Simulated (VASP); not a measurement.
Here is a VASP 6.6.1 calculation.

INCAR

```
SYSTEM = AgI
PREC = Accurate
ENCUT = 600
EDIFF = 1E-6
ISMEAR = -1
SIGMA = 0.02
LREAL = .FALSE.
LASPH = .TRUE.
NELM = 100
ALGO = Normal
ISIF = 3
LWAVE = .FALSE.
LCHARG = .FALSE.
GGA = PE
IBRION = 2
NSW = 80
EDIFFG = -0.005
```

KPOINTS

```
Automatic mesh
0
G
  6 6 6
  0 0 0
```

Contents of POSCAR:

```
AgI
1.0
    0.0000000000      3.0845000000      3.0845000000
    3.0845000000      0.0000000000      3.0845000000
    3.0845000000      3.0845000000      0.0000000000
Ag I
1 1
Direct
    0.0000000000      0.0000000000      0.0000000000
    0.5000000000      0.5000000000      0.5000000000
```

Potentials or basis: VASP PAW PBE potentials, release 64 (Ag, I).

Command:

```sh
$ cat potpaw_PBE.64/Ag/POTCAR potpaw_PBE.64/I/POTCAR > POTCAR
$ mpirun -np 1 vasp_std > vasp.out
```

Predict the band gap on the k mesh.

0.72 eV, indirect (least direct gap 2.28 eV).

Predict the space group after relaxing (to 0.05 Å).

Fm-3m (No. 225).

Final structure:
```xyz
2
Lattice="0.0000 3.0777 3.0777 3.0777 0.0000 3.0777 3.0777 3.0777 0.0000" Properties=species:S:1:pos:R:3 pbc="T T T"
Ag    0.0000    0.0000    0.0000
I     3.0777    3.0777    3.0777
```

Caveat: spin-orbit coupling is left out, which moves the levels of the heavy elements. A k mesh can miss the band edges.

The PBE cell relaxation behind this (2 atoms in its input) took 35 s (wall time) on one MPI rank of Intel Xeon Platinum 8488C (Sapphire Rapids). The host was shared with other jobs.
